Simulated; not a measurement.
**A run on Sc₂Al that went wrong**

Someone meant to compute Sc₂Al with r2SCAN, plane waves and PAW and wrote this input.

```yaml
crystal:
  lattice:
    - [4.8926114005, 0.0, 0.0]
    - [-2.4463057002, 4.2371257637, 0.0]
    - [0.0, 0.0, 6.16142057]
  atoms:
    - { symbol: Sc, position: [0.0, 0.0, 0.0] }
    - { symbol: Sc, position: [0.0, 0.0, 0.5] }
    - { symbol: Sc, position: [0.3333333333, 0.6666666667, 0.75] }
    - { symbol: Sc, position: [0.6666666667, 0.3333333333, 0.25] }
    - { symbol: Al, position: [0.3333333333, 0.6666666667, 0.25] }
    - { symbol: Al, position: [0.6666666667, 0.3333333333, 0.75] }
basis:
  ecutwfc: 500
kpoints:
  mp_grid: { grid: [12, 12, 6] }
hamiltonian:
  xc: r2scan
scf:
  occupations: { method: gaussian, width: 0.1 }
  max_iter: 2
  convergence: { accept_max_iter: true }
  initial_density: { chi_scale: 0, normalization: atom }
output:
  forces: true
  stress: true
  eigenvalues: true
```

Command:

```bash
dft run input.yaml --threads 1 --pin off --max-ram 2560MiB --backend cpu --events-out ev --progress --plain --runs-dir out
```

Output, shortened (HF is the Harris–Foulkes energy, dr2 the density residual in eV):

```text
Warning: output.stress: scf.convergence.accept_max_iter lets an SCF close with its threshold on dr2 unmet. What such a close leaves in the stress no threshold then bounds, and a free energy that looks settled does not show it. To mend it, remove scf.convergence.accept_max_iter
Pseudopotential: Sc, paw, valence charge 11, recommended cutoff 500 eV (meta_gga)
Pseudopotential: Al, paw, valence charge 3, recommended cutoff 500 eV (meta_gga)
Crystal: 6 atoms, lattice volume = 127.730 Å³
Basis set: ecut = 500 eV, 3221 PW (Γ), exchange–correlation on 144×144×180 points (64 copies of the dense FFT grid, shifted against one another)
Bands: 31, of which v1, the nominal top of the filled ones, is band 25 counted from 1 (24 counted from 0)
Symmetry: 24 space group operations
Space group: P63/mmc (ITA 194), of the structure as read, at distance tolerance 5.0e-5 Å
k-points: 76 of 864
PAW frozen core: Sc, regenerated for the run's functional (the file was generated under x = pbe(κ = 0.804, μ = 0.2195), c = pbe(β = 0.0667))
PAW frozen core: Al, regenerated for the run's functional (the file was generated under x = pbe(κ = 0.804, μ = 0.2195), c = pbe(β = 0.0667))
Initial density: superposition of atomic densities
SCF iter   1: HF=-9645.684020 eV  Δρ=3.36e-2  dr2=2.07e0  dr2_τ=2.84e-2
SCF iter   2: F=-9645.351374 eV  HF=-9645.560775 eV  Δρ=1.73e-2  dr2=5.40e-1  dr2_τ=9.92e-3
stopped at the declared iteration budget: scf.max_iter = 2 spent with dr2 = 5.4e-1 eV against the standard gate 1.0e-7 eV (scf.convergence.accept_max_iter; the run is reported unconverged — every observable carries the unconverged density's error)
SCF 1 stopped at its iteration budget after 2 iterations (unconverged): F = -9645.351374 eV  dr2 = 5.40e-1
SCF stopped at the declared iteration budget after 2 iterations (unconverged)
the last check of whether an eigenvalue changes by more than its tolerance under the output density was not made (not_closed_by_the_thresholds)
Free energy (F): -9645.351374 eV
E sigma→0 (E₀):  -9645.334707 eV
Entropy (-TS):   -0.033335 eV (-5.556 meV/atom)
Fermi energy:    9.376053 eV
--- Forces (eV/Å), atoms counted from 1 ---
  atom   1  Sc    -0.00000000    -0.00000000     0.00000000
  atom   2  Sc    -0.00000000     0.00000000     0.00000000
  atom   3  Sc     0.00000000     0.00000000     0.00000000
  atom   4  Sc    -0.00000000    -0.00000000    -0.00000000
  atom   5  Al     0.00000000    -0.00000000     0.00000000
  atom   6  Al     0.00000000     0.00000000    -0.00000000
--- Stress (GPa, compression-positive) ---
        0.420285       0.000000      -0.000000
        0.000000       0.420285       0.000000
       -0.000000       0.000000       1.160403
  P = ⅓ Tr σ = 0.6670 GPa (6.670 kbar)
```

Task: What is the cause?
A. No empty bands beside a smearing
B. Two atoms' positions swapped
C. An unconverged density accepted at the iteration limit
D. A cutoff meant in rydberg typed as eV
E. A cutoff far under the potentials' need

Result: C. The numbers come from a density that isn't self-consistent. The cure is a higher limit and no acceptance.

The change to the input (which also takes the starting density of the reference run):

```diff
 scf:
-  max_iter: 2
-  convergence: { accept_max_iter: true }
-  initial_density: { chi_scale: 0, normalization: atom }
```

The mended run converges, with a pressure of -0.13 GPa, no gap.

The mended run took 100 s on 1 thread of Intel(R) Xeon(R) Processor @ 2.50GHz (Skylake/Cascade Lake), with other jobs on the host, peak memory 0.79 GiB.